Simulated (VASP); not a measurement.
Crystal: SrCd.

```xyz
2
Lattice="4.0030 0.0000 0.0000 0.0000 4.0030 0.0000 0.0000 0.0000 4.0030" Properties=species:S:1:pos:R:3 pbc="T T T"
Sr    2.0015    2.0015    2.0015
Cd    0.0000    0.0000    0.0000
```

* Program: VASP 6.6.1
* Task: relaxation of cell and atoms
* Functional: PBE
* Potentials or basis: VASP PAW PBE potentials, release 64 (Sr_sv, Cd)
* Cutoff: 600 eV
* k mesh: 6 × 6 × 6
* Occupations: fermi-dirac, width 0.1 eV
* Spin: no spin polarisation

At the start: pressure 1.4 GPa; volume 32.07 Å³/atom.

**Question.** How do energy, volume and symmetry change on relaxing?

**Answer.** Over 3 steps the energy falls by 7.6 meV/atom and the volume is 33.87 Å³/atom (+5.6 %); space group Pm-3m (No. 221, to 0.05 Å).

The path:
| step | energy change (eV) | largest force (eV/Å) | pressure (GPa) | volume (Å³) |
| --- | --- | --- | --- | --- |
| 1 | 0.0000 | 0.0000 | 1.44 | 64.14 |
| 2 | -0.0144 | 0.0000 | 0.31 | 66.85 |
| 3 | -0.0152 | 0.0000 | -0.01 | 67.75 |

Final structure:
```
Sr Cd
1.0
     4.07662    0.00000    0.00000
     0.00000    4.07662    0.00000
     0.00000    0.00000    4.07662
Sr Cd
1 1
Direct
  0.50000 0.50000 0.50000
  0.00000 0.00000 0.00000
```

Cost: the PBE cell relaxation behind this (2 atoms in its input) needed 35 s of wall time on one MPI rank of Intel Xeon Platinum 8259CL (Skylake/Cascade Lake). The command was `mpirun -np 1 vasp_std > vasp.out`. The host was shared, so the time is rough.
